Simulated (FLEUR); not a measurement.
PtS:

```
CELL_PARAMETERS angstrom
3.49446 0.00000 0.00000
0.00000 3.49446 0.00000
0.00000 0.00000 6.11629
ATOMIC_POSITIONS crystal
Pt 0.00000 0.50000 0.00000
Pt 0.50000 0.00000 0.50000
S 0.00000 0.00000 0.25000
S 0.00000 0.00000 0.75000
```

The cell comes from a database or a generator and needn't be the stable form of this composition.

Base run:

| Property | Result |
| --- | --- |
| Program | FLEUR MaX-R8.1 (later development tree) |
| Functional | LDA |
| Potentials or basis | all-electron |
| Basis | FLAPW |
| Kmax | 5.94 1/bohr |
| k mesh | 8 × 8 × 5 |
| Occupations | fermi-dirac, width 0.05 eV |
| Spin | no spin polarisation |

Its results: band gap on the k mesh 0.38 eV, direct.

**Question.** The run is repeated on the same cell with these changes: functional from LDA to r2SCAN. What comes out?

**Answer.** Band gap on the k mesh 0.78 eV, direct.

r2SCAN gives the wider gap, since meta-GGAs in the generalised Kohn-Sham scheme recover part of the derivative discontinuity.

Caveats: core charge leaks out of the spheres, which shifts energies; spin-orbit coupling is left out, which moves the levels of the heavy elements; the meta-GGA is that of a development version, with a GGA for the radial functions and cores and without core tails (some runs).

Not every run made on this cell is shown here.

Wall times with 4 atoms in the input: LDA band structure, 9 min on 4 MPI ranks of Arm Neoverse V1; r2SCAN band structure, 10 min on 4 MPI ranks of Arm Neoverse V2. Launch command: `inpgen -f crystal.txt -profile fastHighL; mpirun -n 4 fleur_MPI -pe_per_kpt 1; mpirun -n 4 fleur_MPI -pe_per_kpt 1 (bands)`. This isn't a like-for-like benchmark. The hosts were shared with other jobs, which can slow a run.
